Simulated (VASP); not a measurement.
# AlCu (Pm-3m) in VASP: notebook, part 2 of 2

VASP 6.6.1.

## (4) Single point, r2SCAN

Contents of INCAR:

```
PREC = Accurate
ENCUT = 520
EDIFF = 1E-6
ISMEAR = -1
SIGMA = 0.1
LREAL = False
LASPH = True
NELM = 100
ALGO = Normal
ISIF = 2
LWAVE = False
LCHARG = False
METAGGA = R2SCAN
LMIXTAU = True
ADDGRID = False
```

Contents of KPOINTS:

```
Automatic mesh
0
Gamma
  12 12 12
```

Contents of POSCAR:

```
AlCu
1.0
    2.9975090000      0.0000000000      0.0000000000
    0.0000000000      2.9975090000      0.0000000000
    0.0000000000      0.0000000000      2.9975090000
Cu Al
1 1
Direct
    0.5000000000      0.5000000000      0.5000000000
    0.0000000000      0.0000000000      0.0000000000
```

Potentials or basis: VASP PAW PBE potentials, release 64 (Cu, Al).

Started as:

```console
> cat potpaw_PBE.64/Cu/POTCAR potpaw_PBE.64/Al/POTCAR > POTCAR
> mpirun -np 1 vasp_std > vasp.out
```

OUTCAR:

```text
PREC = Accurate
   ENCUT = 520
   EDIFF = 1E-6
   ISMEAR = -1
   LREAL = False
   LASPH = True
   NELM = 100
   ISIF = 2
   METAGGA = R2SCAN

 Found     84 irreducible k-points:

 Following reciprocal coordinates:
            Coordinates               Weight
  0.000000  0.000000  0.000000      1.000000
  0.083333  0.000000  0.000000      6.000000
  0.166667  0.000000  0.000000      6.000000
  0.250000  0.000000  0.000000      6.000000
  0.333333  0.000000  0.000000      6.000000
  0.416667  0.000000  0.000000      6.000000
   k-points           NKPTS =     84   k-points in BZ     NKDIM =     84   number of bands    NBANDS=     11
   number of dos      NEDOS =    301   number of ions     NIONS =      2
   total plane-waves  NPLWV =  13824
   dimension x,y,z NGX =    24 NGY =   24 NGZ =   24
   dimension x,y,z NGXF=    48 NGYF=   48 NGZF=   48
   ions per type =               1   1
   NGX,Y,Z   is equivalent  to a cutoff of  13.31, 13.31, 13.31 a.u.
   NGXF,Y,Z  is equivalent  to a cutoff of  26.62, 26.62, 26.62 a.u.
 SYSTEM =  unknown system
   PREC   = accura    normal or accurate (medium, high low for compatibility)
   ISTART =      0    job   : 0-new  1-cont  2-samecut
   ICHARG =      2    charge: 1-file 2-atom 10-const
   ISPIN  =      1    spin polarized calculation?
   LNONCOLLINEAR =      F non collinear calculations
[... 58 lines left out ...]
 Fermi energy:         9.0086211067

 k-point     1 :       0.0000    0.0000    0.0000
  band No.  band energies     occupation
      1      -3.0989      2.00000
      2       3.8995      2.00000
      3       3.8995      2.00000
      4       4.9900      2.00000
      5       4.9900      2.00000
      6       4.9900      2.00000
      7      13.1218      0.00000
      8      13.1218      0.00000
      9      13.1218      0.00000
     10      15.4819      0.00000
     11      15.4819      0.00000
[... 57 lines left out ...]
 k-point     6 :       0.4167    0.0000    0.0000
  band No.  band energies     occupation
      1      -0.1161      2.00000
      2       2.3183      2.00000
      3       4.1641      2.00000
      4       4.5671      2.00000
      5       4.5671      2.00000
      6       5.0406      2.00000
      7       5.8591      2.00000
      8      16.3982      0.00000
      9      16.4496      0.00000
     10      16.4496      0.00000
     11      19.3500      0.00000

 [... further k-points ...]
[... 5 lines left out ...]
  --------------------------------------------------------------------------------------
  -------------------------------------------------------------------------------------
  Total       -0.8072746     -0.8072746     -0.8072746      0.0000000      0.0000000      0.0000000
  in kB      -48.0231232    -48.0231232    -48.0231232      0.0000000      0.0000000      0.0000000
  external PRESSURE =     -48.0231232 kB  Pullay stress =       0.0000000 kB

 VOLUME and BASIS-vectors are now :
 -----------------------------------------------------------------------------
  energy-cutoff  :      520.00
  volume of cell :       26.93
      direct lattice vectors                 reciprocal lattice vectors
     2.997509000  0.000000000  0.000000000     0.333610341  0.000000000  0.000000000
     0.000000000  2.997509000  0.000000000     0.000000000  0.333610341  0.000000000
     0.000000000  0.000000000  2.997509000     0.000000000  0.000000000  0.333610341

 POSITION                                       TOTAL-FORCE (eV/Angst)
 -----------------------------------------------------------------------------------
      1.49875      1.49875      1.49875         0.000000      0.000000      0.000000
      0.00000      0.00000      0.00000         0.000000      0.000000      0.000000
 -----------------------------------------------------------------------------------
    total drift:                                0.000000      0.000000     -0.000000

  FREE ENERGIE OF THE ION-ELECTRON SYSTEM (eV)
  ---------------------------------------------------
  free  energy   TOTEN  =       -17.8999063446 eV

  energy  without entropy=      -17.8820979463  energy(sigma->0) =      -17.89100215
```

OSZICAR:

```text
N       E                     dE             d eps       ncg     rms          rms(c)
DAV:   1     0.460984635248E+02    0.46098E+02   -0.65393E+03  1857   0.166E+03
DAV:   2    -0.193841285920E+02   -0.65483E+02   -0.61309E+02  1854   0.238E+02
DAV:   3    -0.212497323447E+02   -0.18656E+01   -0.17973E+01  2284   0.550E+01
DAV:   4    -0.212849888094E+02   -0.35256E-01   -0.35228E-01  2402   0.604E+00
DAV:   5    -0.212860807317E+02   -0.10919E-02   -0.10919E-02  2502   0.102E+00    0.114E+01
DAV:   6    -0.199861228789E+02    0.13000E+01   -0.43970E+01  2126   0.199E+02    0.939E+00
DAV:   7    -0.179398492157E+02    0.20463E+01   -0.82853E+00  2150   0.902E+01    0.148E+00
DAV:   8    -0.179422002050E+02   -0.23510E-02   -0.89921E-01  2464   0.262E+01    0.171E+00
DAV:   9    -0.178979624901E+02    0.44238E-01   -0.14697E-01  2344   0.108E+01    0.405E-01
DAV:  10    -0.178997135957E+02   -0.17511E-02   -0.12767E-02  2675   0.252E+00    0.154E-01
DAV:  11    -0.178999025813E+02   -0.18899E-03   -0.10976E-03  2147   0.733E-01    0.141E-01
DAV:  12    -0.178996342118E+02    0.26837E-03   -0.40147E-03  2197   0.184E+00    0.248E-02
DAV:  13    -0.178999049767E+02   -0.27076E-03   -0.34924E-04  2172   0.463E-01    0.171E-02
DAV:  14    -0.178999066452E+02   -0.16685E-05   -0.14787E-05  2321   0.111E-01    0.630E-03
DAV:  15    -0.178999063446E+02    0.30057E-06   -0.54368E-07  1110   0.900E-03
   1 F= -.17899906E+02 E0= -.17891002E+02  d E =-.178084E-01
```

stdout:

```text
POSCAR found type information on POSCAR CuAl
 POSCAR found :  2 types and       2 ions
 scaLAPACK will be used
 -----------------------------------------------------------------------------
|                                                                             |
|                                                                             |
|     You enforced a specific xc type in the INCAR file but a different       |
|     I HOPE YOU KNOW WHAT YOU ARE DOING!                                     |
|                                                                             |
 -----------------------------------------------------------------------------

 LDA part: xc-table for (None), standard interpolation
 POSCAR, INCAR and KPOINTS ok, starting setup
 FFT: planning ... GRIDC
 FFT: planning ... GRID_SOFT
 FFT: planning ... GRID
 WAVECAR not read
 entering main loop
```

These settings aren't checked as converged: the numbers below hold their error.

What came out:

```yaml
Free_energy: -17.8999 eV
Pressure: -4.8 GPa
Band_gap_on_the_k_mesh: none (metal or under the smearing width)
```

Caveat: the PAW data sets were made with another functional, which shifts forces and pressure a little.
